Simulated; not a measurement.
## Straining HfS2

Method: DFT PBE+D3(BJ), scalar-relativistic, plane waves, PAW. (420 eV cutoff, 9×9×6 k-mesh, Gaussian smearing of 0.02 eV, no spin polarisation)

Starting point, cell and atoms relaxed:

```
CELL_PARAMETERS angstrom
3.60635 0.00000 0.00000
-1.80317 3.12319 0.00000
0.00000 0.00000 5.77011
ATOMIC_POSITIONS crystal
Hf 0.00000 0.00000 0.00000
S 0.66667 0.33333 0.74765
S 0.33333 0.66667 0.25235
```

Deformation: uniaxial strain along a, with the lengths of b and c and the atoms relaxed and the angles held, all within the symmetry that the strain leaves. Energies are extrapolated to zero smearing. Gaps are Kohn–Sham gaps over the whole zone.

Spin-orbit coupling is left out, which matters for the bands and energies of heavy elements.

| strain (%) | ΔE (meV/atom) | a (Å) | b (Å) | c (Å) | gap (eV) |
| --- | --- | --- | --- | --- | --- |
| -4.5 | 20.9 | 3.444 | 3.585 | 5.803 | 0.43 |
| -3.0 | 9.0 | 3.498 | 3.592 | 5.792 | 0.65 |
| -1.5 | 2.2 | 3.552 | 3.599 | 5.781 | 0.78 |
| +0.0 | 0.0 | 3.606 | 3.606 | 5.770 | 0.85 |
| +1.5 | 2.1 | 3.660 | 3.613 | 5.754 | 0.87 |
| +3.0 | 8.0 | 3.715 | 3.620 | 5.741 | 0.88 |

Task: What stiffness (1/V) d²E/dε² at zero strain does a cubic fit over all points give?

Result: A cubic fit gives (1/V) d²E/dε² = 139 GPa at zero strain (Young's modulus along this axis, angles held).

Task: How does the free axis b answer a small strain?

Result: Between the innermost points its strain is 0.13 times the applied one.

Task: How fast does the gap move with strain on either side?

Result: 51 meV per percent on the compressed side and 9 meV per percent on the stretched side; it is indirect at -1.5 %, indirect at zero and indirect at +1.5 %.

Run times: 12 of the runs behind this (inputs of 3 atoms) took 2.2 s to 3.3 min of wall time each (median 67 s), on one thread of AMD EPYC 9R45 (Zen 5), where recorded. For example: PBE+D3(BJ) single point, 2.2 s; PBE+D3(BJ) cell relaxation (5 runs), 3 to 3.3 min each. Launch command of the longest: `dft run input.yaml --threads 1 --pin off --max-ram 1331MiB --backend cpu --events-out ev --progress --plain --runs-dir out`. This isn't a like-for-like benchmark. Some hosts were shared, and the program was a development build.
